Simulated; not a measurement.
RbBr: the effect of functional

Crystal: RbBr.

```xyz
2
Lattice="0.0000 3.4040 3.4040 3.4040 0.0000 3.4040 3.4040 3.4040 0.0000" Properties=species:S:1:pos:R:3 pbc="T T T"
Rb    0.0000    0.0000    0.0000
Br    3.4040    3.4040    3.4040
```

The cell isn't the ideal one: volume scaled by 0.98.

Alike in all runs:

| Quantity | Value |
| --- | --- |
| Program | unnamed code |
| Task | single point |
| Potentials or basis | all-electron LAPW, scalar-relativistic |
| Cutoff | 121 eV (chosen from the basis error) |
| Basis error allowed | 0.001 eV/atom |
| k mesh | 7 × 7 × 7 |
| Occupations | fermi-dirac, width 0.05 eV |
| Spin | no spin polarisation |

One run gave: gap on the mesh 5.02 eV; pressure 0.8 GPa. Which functional did it use?
A. LDA
B. PBEsol
C. r2SCAN

C.

```csv
functional,gap on the mesh (eV),pressure (GPa)
LDA,4.00,-1.0
PBEsol,4.26,0.2
r2SCAN,5.02,0.8
```

Caveats: an odd mesh through Γ misses points on the zone boundary, where band edges often lie (some runs).

Wall times with 2 atoms in the input: PBEsol single point, 4.8 s; LDA single point, 5 s; r2SCAN single point, 6.8 s. They ran on one thread of Arm Neoverse V1. The times give a sense of scale, and aren't a controlled comparison. The hosts were shared, and the program was a development build.
